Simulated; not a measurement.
Run on BaHg: DFT, PBE, PAW with the program's default frozen-core files, scalar-relativistic. This run: cell and atoms relaxed.

The cell is Materials Project entry mp-2197, used as a structure alone.

Command: `dft run input.yaml --threads 1 --pin off --max-ram 2048MiB --backend cpu --events-out ev --progress --plain --runs-dir out` It took 15 s on 1 thread of Arm Neoverse V1, with other jobs on the host, peak memory 0.38 GiB.

```yaml
crystal:
  lattice:
    - [4.17876004, 0.0, 0.0]
    - [0.0, 4.17876004, 0.0]
    - [0.0, 0.0, 4.17876004]
  atoms:
    - { symbol: Ba, position: [0.0, 0.0, 0.0] }
    - { symbol: Hg, position: [0.5, 0.5, 0.5] }
kpoints:
  mp_grid: { grid: [10, 10, 10] }
scf:
  occupations: { method: fermi_dirac, width: 0.05 }
hamiltonian:
  xc: pbe
  pseudopotentials: { kind: paw }
output:
  forces: true
  stress: true
relax:
  f_tol: 0.005
  max_steps: 50
  cell: {}
```

Output:

```
Engine: dft
Pseudopotentials: kind: paw
Pseudopotential: Ba, paw, valence charge 10, recommended cutoff 420 eV (normal), Ba.paw
Pseudopotential: Hg, paw, valence charge 20, recommended cutoff 420 eV (normal), Hg.paw
Functional definition: PBE
  parameter kappa = 0.804
  parameter beta = 0.06672455060314922
  exchange = pbe_x(kappa = kappa, mu = beta*pi^2/3)
  correlation = pbe_c(beta = beta)
Crystal: 2 atoms, lattice volume = 72.970 Å³
Basis set: ecut = 420 eV, 1365 PW (Γ), exchange–correlation on 60×60×60 points (8 copies of the dense FFT grid, shifted against one another)
Bands: 19, of which v1, the nominal top of the filled ones, is band 15 counted from 1 (14 counted from 0)
Symmetry: 48 space group operations
Space group: Pm-3m (ITA 221), of the structure as read, at distance tolerance 4.2e-5 Å
k-points: 56 of 1000
Non-local potential: Ba, projectors of the file, l = 0: 3, l = 1: 2, l = 2: 2, l = 3: 2
Non-local potential: Hg, projectors of the file, l = 0: 3, l = 1: 2, l = 2: 2, l = 3: 1
PAW form: soft (Blöchl's): semilocal exchange-correlation on the pseudo side does not see the compensation charge
PAW one-centre angular grid: Ba, 194 points (default); XC on 64 Gauss nodes
PAW one-centre angular grid: Hg, 590 points (default); XC on 64 Gauss nodes
Initial density: superposition of atomic densities (neutral atoms: chi_scale 0, normalization atom), corrected by the library's trained network
Initial wavefunctions: pseudopotential atomic-orbital guess
Functional: x = pbe(κ = 0.804, μ = 0.2195149727645171), c = pbe(β = 0.06672455060314922)
SCF iter   1: F=—  HF=-19764.088946 eV  |F-HF|=—  |Δ(HF+E_count)|=         —  Δρ=1.50e-3  dr2=4.11e-3  ethr=1.77e-3  ⟨swp⟩=7.9  Hψ=6317  notcnv=0
preconditioner: auto → Kerker (q_TF=auto, 2.353 Å⁻¹)  [metal: Δε(μ)=0.033 eV  Ē_g=10.287 eV  σ=0.050 eV  W_gap=0.16  n_scr=18 (ndim 8)  ℏωp=19.4 eV  f_vac=0.000  D(μ)=1.68/eV (n_scr^D=6)]
SCF iter   2: F=—  HF=-19764.087967 eV  |F-HF|=—  |Δ(HF+E_count)|=   9.80e-4  Δρ=8.48e-4  dr2=1.44e-3  ethr=1.37e-5  ⟨swp⟩=3.1  Hψ=2342  notcnv=0
SCF iter   3: F=—  HF=-19764.087674 eV  |F-HF|=—  |Δ(HF+E_count)|=   2.92e-4  Δρ=3.40e-4  dr2=2.58e-4  ethr=4.81e-6  ⟨swp⟩=2.0  Hψ=1568  notcnv=0
SCF iter   4: F=—  HF=-19764.087598 eV  |F-HF|=—  |Δ(HF+E_count)|=   7.60e-5  Δρ=7.22e-5  dr2=5.67e-6  ethr=8.61e-7  ⟨swp⟩=2.4  Hψ=1747  notcnv=0
SCF iter   5: F=—  HF=-19764.087608 eV  |F-HF|=—  |Δ(HF+E_count)|=   1.00e-5  Δρ=2.30e-5  dr2=2.21e-7  ethr=1.89e-8  ⟨swp⟩=2.0  Hψ=1908  notcnv=0
SCF iter   6: F=-19764.087608 eV  HF=-19764.087608 eV  |F-HF|=5.35e-9  |Δ(HF+E_count)|=   9.50e-8  Δρ=3.90e-6  dr2=1.15e-8  ethr=3.33e-10  ⟨swp⟩=6.0  Hψ=4515  notcnv=0
SCF 1 converged in 6 iterations: F = -19764.087608 eV  dr2 = 1.15e-8
  greatest PAW one-centre occupation: 1.000 electrons in one spin orbital (limit 2), on the Hg atom at site 1 (counted from 0), in its partial waves of l = 0
relax step   1: F+E_penalty+E_count = -19764.08760826 eV  Δ(F+E_penalty+E_count) = +0.000e0 eV  max|allowed force component| = 2.048e-28 eV/Å  Δτ_max = 0.0000 Å  P = +0.448 GPa  Ω = 72.970 Å³  (6 SCF iters, dr2 threshold 1.00e-7 eV, accepted)
Crystal: 2 atoms, lattice volume = 73.817 Å³
Basis set: ecut = 420 eV, 1419 PW (Γ), exchange–correlation on 60×60×60 points (8 copies of the dense FFT grid, shifted against one another)
Initial density: handed on by an earlier stage of this run
Initial wavefunctions: those handed on with the density
iter 1 solved again at ethr=2.82e-6 eV; its pass at ethr=3.10e-3 eV (dr2=8.45e-4 eV) is discarded
SCF iter   1: F=—  HF=-19764.089474 eV  |F-HF|=—  |Δ(HF+E_count)|=         —  Δρ=7.65e-4  dr2=1.03e-3  ethr=2.82e-6  ⟨swp⟩=2.9  Hψ=7689  notcnv=0
preconditioner: auto → Kerker (q_TF=auto, 2.348 Å⁻¹)  [metal: Δε(μ)=0.022 eV  Ē_g=10.252 eV  σ=0.050 eV  W_gap=0.11  n_scr=18 (ndim 8)  ℏωp=19.3 eV  f_vac=0.000  D(μ)=1.69/eV (n_scr^D=6)]
SCF iter   2: F=—  HF=-19764.089228 eV  |F-HF|=—  |Δ(HF+E_count)|=   2.47e-4  Δρ=3.80e-4  dr2=3.10e-4  ethr=2.82e-6  ⟨swp⟩=2.4  Hψ=1523  notcnv=0
SCF iter   3: F=—  HF=-19764.089129 eV  |F-HF|=—  |Δ(HF+E_count)|=   9.82e-5  Δρ=1.37e-4  dr2=3.29e-5  ethr=1.03e-6  ⟨swp⟩=2.0  Hψ=1611  notcnv=0
SCF iter   4: F=—  HF=-19764.089128 eV  |F-HF|=—  |Δ(HF+E_count)|=   1.75e-6  Δρ=3.29e-5  dr2=1.67e-6  ethr=1.10e-7  ⟨swp⟩=2.4  Hψ=1842  notcnv=0
SCF iter   5: F=-19764.089127 eV  HF=-19764.089127 eV  |F-HF|=2.26e-9  |Δ(HF+E_count)|=   3.23e-7  Δρ=1.07e-5  dr2=9.52e-8  ethr=6.67e-10  ⟨swp⟩=6.0  Hψ=4771  notcnv=0
SCF 2 converged in 5 iterations: F = -19764.089127 eV  dr2 = 9.52e-8
relax step   2: F+E_penalty+E_count = -19764.08912732 eV  Δ(F+E_penalty+E_count) = -1.519e-3 eV  max|allowed force component| = 6.442e-30 eV/Å  Δτ_max = 0.0000 Å  P = +0.168 GPa  Ω = 73.817 Å³  energy of the carried Pulay correction = -9.996e-5 eV  (5 SCF iters, dr2 threshold 2.00e-7 eV, accepted)
Crystal: 2 atoms, lattice volume = 74.334 Å³
iter 1 solved again at ethr=7.50e-7 eV; its pass at ethr=3.10e-3 eV (dr2=2.25e-4 eV) is discarded
SCF iter   1: F=—  HF=-19764.089470 eV  |F-HF|=—  |Δ(HF+E_count)|=         —  Δρ=4.65e-4  dr2=3.83e-4  ethr=7.50e-7  ⟨swp⟩=3.0  Hψ=7102  notcnv=0
eigensolver tolerance schedule calibrated: the retry pair's looser diagonalisation under-reported the residual by θ = 0.41 (0.11/decade); ethr = c·dr2/N_el runs at the constant in force after the calibration composes with the one it found (an armed cap, an earlier calibration), c = 7.7e-2
preconditioner: auto → Kerker (q_TF=auto, 2.345 Å⁻¹)  [metal: Δε(μ)=0.013 eV  Ē_g=10.230 eV  σ=0.050 eV  W_gap=0.07  n_scr=18 (ndim 8)  ℏωp=19.3 eV  f_vac=0.000  D(μ)=1.68/eV (n_scr^D=6)]
SCF iter   2: F=—  HF=-19764.089381 eV  |F-HF|=—  |Δ(HF+E_count)|=   8.91e-5  Δρ=2.26e-4  dr2=1.13e-4  ethr=7.50e-7  ⟨swp⟩=2.1  Hψ=1585  notcnv=0
SCF iter   3: F=—  HF=-19764.089344 eV  |F-HF|=—  |Δ(HF+E_count)|=   3.69e-5  Δρ=8.41e-5  dr2=1.38e-5  ethr=2.89e-7  ⟨swp⟩=2.0  Hψ=1669  notcnv=0
SCF iter   4: F=—  HF=-19764.089345 eV  |F-HF|=—  |Δ(HF+E_count)|=   1.04e-6  Δρ=2.13e-5  dr2=6.27e-7  ethr=3.52e-8  ⟨swp⟩=2.1  Hψ=1747  notcnv=0
SCF iter   5: F=-19764.089345 eV  HF=-19764.089345 eV  |F-HF|=5.01e-9  |Δ(HF+E_count)|=   1.11e-7  Δρ=7.36e-6  dr2=4.21e-8  ethr=1.80e-10  ⟨swp⟩=4.6  Hψ=5166  notcnv=0
SCF 3 converged in 5 iterations: F = -19764.089345 eV  dr2 = 4.21e-8
relax step   3: F+E_penalty+E_count = -19764.08934518 eV  Δ(F+E_penalty+E_count) = -2.179e-4 eV  max|allowed force component| = 1.048e-29 eV/Å  Δτ_max = 0.0000 Å  P = +0.006 GPa  Ω = 74.334 Å³  energy of the carried Pulay correction = -1.604e-4 eV  (5 SCF iters, dr2 threshold 7.02e-8 eV, accepted)
Initial wavefunctions: pseudopotential atomic-orbital guess (no wavefunctions were taken with the density)
iter 1 solved again at ethr=8.74e-8 eV; its pass at ethr=3.10e-3 eV (dr2=2.62e-5 eV) is discarded
SCF iter   1: F=—  HF=-19764.089251 eV  |F-HF|=—  |Δ(HF+E_count)|=         —  Δρ=1.64e-4  dr2=5.25e-7  ethr=8.74e-8  ⟨swp⟩=4.2  Hψ=9799  notcnv=0
preconditioner: auto → Kerker (q_TF=auto, 2.345 Å⁻¹)  [metal: Δε(μ)=0.013 eV  Ē_g=10.217 eV  σ=0.050 eV  W_gap=0.07  n_scr=18 (ndim 8)  ℏωp=19.3 eV  f_vac=0.000  D(μ)=1.68/eV (n_scr^D=6)]
SCF iter   2: F=—  HF=-19764.089441 eV  |F-HF|=—  |Δ(HF+E_count)|=   1.90e-4  Δρ=8.33e-5  dr2=1.45e-7  ethr=1.75e-9  ⟨swp⟩=2.2  Hψ=1731  notcnv=0
SCF iter   3: F=—  HF=-19764.089503 eV  |F-HF|=—  |Δ(HF+E_count)|=   6.18e-5  Δρ=1.56e-6  dr2=3.20e-9  ethr=4.82e-10  ⟨swp⟩=2.2  Hψ=1616  notcnv=0
SCF iter   4: F=—  HF=-19764.089503 eV  |F-HF|=—  |Δ(HF+E_count)|=  3.97e-10  Δρ=7.03e-7  dr2=6.01e-10  ethr=1.07e-11  ⟨swp⟩=2.0  Hψ=1805  notcnv=0
SCF iter   5: F=-19764.089503 eV  HF=-19764.089503 eV  |F-HF|=3.64e-12  |Δ(HF+E_count)|=   1.11e-9  Δρ=1.11e-7  dr2=6.84e-12  ethr=1.00e-12  ⟨swp⟩=5.9  Hψ=6472  notcnv=0
SCF 4 converged in 5 iterations: F = -19764.089503 eV  dr2 = 6.84e-12
relax step   4: F+E_penalty+E_count = -19764.08950273 eV  Δ(F+E_penalty+E_count) = -1.576e-4 eV  max|allowed force component| = 2.521e-29 eV/Å  Δτ_max = 0.0000 Å  P = +0.005 GPa  Ω = 74.334 Å³  stress off target by 4.55e-3 GPa  SCF on the basis re-selected at this cell (its energy is not comparable with the rows above)  (5 SCF iters)
basis re-selected at this cell: Δ(F+E_penalty+E_count) = -1.576e-4 eV, ΔP = -0.001 GPa vs the last step (what re-selecting the basis moved, of the pressure what is left beyond the Pulay correction that the steps carried, after the strain that the cell walked since its last selection, with what the two solves' SCF thresholds leave and, on support functions, any second-order correction that the steps lacked; it is no measure of the basis error at this ecutwfc). This SCF's stress stands 4.55e-3 GPa from its target on what of the cell is left free (relax.cell.stress_tol is 5.00e-2 GPa) and its largest allowed force component is 2.52e-29 eV/Å (relax.f_tol is 5.00e-3 eV/Å): within both
SCF converged after 5 iterations
Free energy (F): -19764.089503 eV
Harris-Foulkes:  -19764.089503 eV  (|F-HF|=3.64e-12)
Internal energy: -19764.076241 eV  (E = F + TS)
E sigma→0 (E₀):  -19764.082872 eV
Entropy (-TS):   -0.013261 eV (-6.631 meV/atom)
Fermi energy:    9.911851 eV
--- Per-component energies (eV) ---
  E_band       = -533.414728
  E_kinetic    = 772.230647
  E_local      = -3696.139878  (includes V_loc(G=0)·N_el)
  E_nonlocal   = 127.914374
  E_hartree    = 1569.203381
  E_xc         = -388.818095
  E_vxc        = -398.311890  (∫ρ·V_xc dr)
  E_paw        = -15169.966029  (= ΣΔE_a)
  E_vpaw       = -477.515505  (= ΣTr[D̂ρ^β])
  E_aug_tail   = 0.000919  (compensation charges beyond the density's cutoff)
  E_ewald      = -2978.501560
  E_smearing   = -0.013261  (= −TS)
  E_closure    = 0.000000  (closes the sum)
  Σ components = -19764.089503   (vs F -19764.089503, Δ=0.00e0)
--- Forces (eV/Å), atoms counted from 1 ---
  atom   1  Ba     0.00000000    -0.00000000    -0.00000000
  atom   2  Hg     0.00000000    -0.00000000    -0.00000000
  max |Σ_I F_I| component: 5.06e-29 eV/Å
--- Stress (GPa, compression-positive) ---
        0.004554      -0.000000       0.000000
        0.000000       0.004554      -0.000000
        0.000000      -0.000000       0.004554
  P = ⅓ Tr σ = 0.0046 GPa (0.046 kbar)
--- Relaxed structure (3 steps of the walk, 3 accepted, 1 SCFs on fresh bases) ---
  F+E_penalty+E_count = -19764.08950273 eV   max|allowed force component| = 2.521e-29 eV/Å   (the final SCF, on the basis selected at the relaxed cell)
  cell:  # Å, volume = 74.3340 Å³
    - [4.204643823666281, 1.6049416203226965e-35, -6.419766481290786e-35]
    - [1.6049416203226965e-35, 4.204643823666281, 0.0]
    - [-1.925929944387236e-34, 0.0, 4.204643823666281]
  atoms:
    - { symbol: Ba, position: [-6.259649054666285e-45, -1.9203562835381623e-36, 3.353383422142653e-46] }
    - { symbol: Hg, position: [0.5, 0.5, 0.5] }
```

Next run, as changes to the input before:

```diff
   lattice:
-    - [4.17876004, 0.0, 0.0]
-    - [0.0, 4.17876004, 0.0]
-    - [0.0, 0.0, 4.17876004]
+    - [4.2046438237, 0.0, 0.0]
+    - [0.0, 4.2046438237, 0.0]
+    - [0.0, 0.0, 4.2046438237]
   atoms:
   stress: true
-relax:
-  f_tol: 0.005
-  max_steps: 50
-  cell: {}
+  eigenvalues: true
+  efg: { contact_densities: true }
+  populations: true
```

Command: `dft run input.yaml --threads 1 --pin off --max-ram 2048MiB --backend cpu --events-out ev --progress --plain --runs-dir out` It took 7.7 s on 1 thread of Arm Neoverse V1, on a shared host, peak memory 0.44 GiB.

Results part of the output:

```
SCF 1 converged in 6 iterations: F = -19764.089503 eV  dr2 = 1.40e-8
  greatest PAW one-centre occupation: 1.000 electrons in one spin orbital (limit 2), on the Hg atom at site 1 (counted from 0), in its partial waves of l = 0
SCF converged after 6 iterations
Free energy (F): -19764.089503 eV
Harris-Foulkes:  -19764.089503 eV  (|F-HF|=4.35e-9)
Internal energy: -19764.076242 eV  (E = F + TS)
E sigma→0 (E₀):  -19764.082872 eV
Entropy (-TS):   -0.013261 eV (-6.631 meV/atom)
Fermi energy:    9.911868 eV
--- Per-component energies (eV) ---
  E_band       = -533.412483
  E_kinetic    = 772.230014
  E_local      = -3696.135663  (includes V_loc(G=0)·N_el)
  E_nonlocal   = 127.913431
  E_hartree    = 1569.200027
  E_xc         = -388.818092
  E_vxc        = -398.311903  (∫ρ·V_xc dr)
  E_paw        = -15169.965318  (= ΣΔE_a)
  E_vpaw       = -477.515114  (= ΣTr[D̂ρ^β])
  E_aug_tail   = 0.000919  (compensation charges beyond the density's cutoff)
  E_ewald      = -2978.501560
  E_smearing   = -0.013261  (= −TS)
  E_closure    = -0.000000  (closes the sum)
  Σ components = -19764.089503   (vs F -19764.089503, Δ=0.00e0)
--- Forces (eV/Å), atoms counted from 1 ---
  atom   1  Ba    -0.00000000     0.00000000    -0.00000000
  atom   2  Hg    -0.00000000    -0.00000000     0.00000000
  max |Σ_I F_I| component: 1.45e-29 eV/Å
--- Stress (GPa, compression-positive) ---
        0.004665      -0.000000       0.000000
        0.000000       0.004665      -0.000000
        0.000000       0.000000       0.004665
  P = ⅓ Tr σ = 0.0047 GPa (0.047 kbar)
--- PAW observables at the nuclei: V_zz in 10²¹ V/m², potentials from the cell's mean, atoms counted from 1 ---
  atom   1  Ba V_zz =    +0.000000   η = 0.0000   by run symmetry: forbidden
            electrostatic potential = -9623.848777 V   contact ρ = 2065491.776041 e/Å³
  atom   2  Hg V_zz =    +0.000000   η = 0.0000   by run symmetry: forbidden
            electrostatic potential = -16789.913224 V   contact ρ = 14129677.411607 e/Å³
--- Band table (eV; the first three rows and the last of 56) ---
  k-point 0: bands = ["-105.2461", "-53.6681", "-53.6681", "-53.6681", "-18.5516", "-3.5775", "-3.5775", "-3.5775", "2.7517", "2.7517", "2.9567", "2.9567", "2.9567", "3.8727", "10.7640", "10.7640", "13.5083", "13.5083", "13.5083"]
  k-point 1: bands = ["-105.2461", "-53.6681", "-53.6681", "-53.6681", "-18.5486", "-3.6303", "-3.5744", "-3.5744", "2.7559", "2.7760", "2.9561", "2.9561", "2.9584", "3.9906", "10.7287", "10.7773", "13.0303", "13.1053", "13.1053"]
  k-point 2: bands = ["-105.2461", "-53.6682", "-53.6681", "-53.6681", "-18.5408", "-3.7640", "-3.5664", "-3.5664", "2.7670", "2.8389", "2.9547", "2.9547", "2.9627", "4.3240", "10.2848", "10.8139", "12.4827", "12.4827", "12.8032"]
  k-point 55: bands = ["-105.2461", "-53.6683", "-53.6683", "-53.6683", "-18.4627", "-3.9275", "-3.9275", "-3.9275", "2.9336", "2.9336", "2.9336", "3.1367", "3.1367", "6.9101", "8.7892", "8.7892", "8.7892", "15.3197", "15.3197"]
--- Löwdin populations: 2 sites ---
  site symbol       q [e]
     0     Ba      9.1731
     1     Hg     19.7338
  spilling = 0.036434 (of n_electrons = 30.000000)
```

Spin–orbit coupling is left out, which matters for the heavy atoms.
